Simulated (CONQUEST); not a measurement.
SnPt:

```
Pt Sn
1.0
     4.10140    0.00000    0.00000
     0.00000    5.44050    0.00000
     0.00000    0.00000    7.10383
Pt Sn
4 4
Direct
  0.00000 0.50000 0.00000
  0.50000 0.50000 0.50000
  0.00000 0.00000 0.00000
  0.50000 0.00000 0.50000
  0.00000 0.75000 0.33333
  0.50000 0.75000 0.83333
  0.00000 0.25000 0.66667
  0.50000 0.25000 0.16667
```

```yaml
Program: CONQUEST 1.3
Task: single point
Functional: PBEsol
Potentials_or_basis: PseudoDojo NC PBEsol, DZP, grid cutoff 120 Ha
k_mesh: 7 × 5 × 4
Occupations: fermi-dirac, width 0.05 eV
Spin: no spin polarisation
```

On this cell: pressure 4.1 GPa; largest force 0.053 eV/Å; band gap on the k mesh none (metal or under the smearing width).

The same run follows on a disturbed copy (atoms moved at random, drawn with an rms of 0.05 Å):

```
Pt Sn
1.0
     4.10140    0.00000    0.00000
     0.00000    5.44050    0.00000
     0.00000    0.00000    7.10383
Pt Sn
4 4
Direct
  0.00701 0.50891 0.99801
  0.50701 0.50891 0.49801
  0.00026 0.99882 0.00009
  0.50026 0.99882 0.50009
  0.49944 0.76166 0.82324
  0.99944 0.76166 0.32324
  0.00906 0.25291 0.66599
  0.50906 0.25291 0.16599
```

Question: What does the disturbed cell give?

Answer: The energy (extrapolated to zero smearing) moves by +14.4 meV/atom; pressure 4.6 GPa; largest force 1.074 eV/Å; band gap on the k mesh none (metal or under the smearing width).

Forces in eV/Å, atoms in the order of the input:
```
Pt  -0.037 -0.782 -0.241
Pt  -0.037 -0.782 -0.241
Pt   0.094  0.973 -0.446
Pt   0.094  0.973 -0.446
Sn   0.159 -0.371  0.723
Sn   0.159 -0.371  0.723
Sn  -0.226  0.178 -0.022
Sn  -0.226  0.178 -0.022
```

Stress tensor (GPa, compression positive):
```
 2.58 -0.10 -0.89
-0.10  4.87 -0.17
-0.89 -0.17  6.36
```

Caveats: the box holds several primitive cells, so bands are folded and the points are those of the box's own zone; the basis of atomic orbitals isn't converged, which shifts pressures, moduli and gaps.

Run times: of two timed runs behind this (PBEsol single point), the shorter took 1.9 min of wall time and the longer 2.1 min, on one thread of Intel Xeon 6975P-C (Granite Rapids). Launch command: `OMP_NUM_THREADS=1 Conquest`. The hosts were shared with other jobs.
